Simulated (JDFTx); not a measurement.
The system is NbC (Niobocarbide).

```xyz
2
Lattice="0.0000 2.2346 2.2346 2.2346 0.0000 2.2346 2.2346 2.2346 0.0000" Properties=species:S:1:pos:R:3 pbc="T T T"
Nb    0.0000    0.0000    0.0000
C     2.2346    2.2346    2.2346
```

Base run:

```yaml
Program: JDFTx 1.7.0 (patched build)
Functional: revPBE
Potentials_or_basis: PseudoDojo-SR-PBE-0.5-standard with smoothed tails
Cutoff: 1116 eV
Density_cutoff: 8925 eV
k_mesh: 10 × 10 × 10
Occupations: fermi-dirac, width 0.05 eV
Spin: no spin polarisation
```

Its results: band gap on the k mesh none (metal or under the smearing width); pressure 5.5 GPa.

**Question.** After a change of settings the same cell gave: band gap on the k mesh none (metal or under the smearing width); pressure 6.3 GPa. Which change was it?
A. functional from revPBE to PBE
B. functional from revPBE to PBE; k mesh from 10 × 10 × 10 to 5 × 5 × 5
C. functional from revPBE to RPBE
D. functional from revPBE to PBEsol; potentials or basis from PseudoDojo-SR-PBE-0.5-standard with smoothed tails to PseudoDojo-SR-PBEsol-0.4.1-standard with smoothed tails

**Answer.** C.

Caveats: the potentials were made for another functional, which shifts forces and pressure.

Time and hardware: 8 timed runs behind this (inputs of 2 atoms) needed 11 to 45 s of wall time each (median 44 s), on one thread of Arm Neoverse V2. Among them: PBE single point (3 runs), 11 to 45 s each; PBEsol single point, 44 s; revPBE single point, 44 s; RPBE single point, 44 s. This isn't a like-for-like benchmark. The hosts were shared with other jobs, which can slow a run.
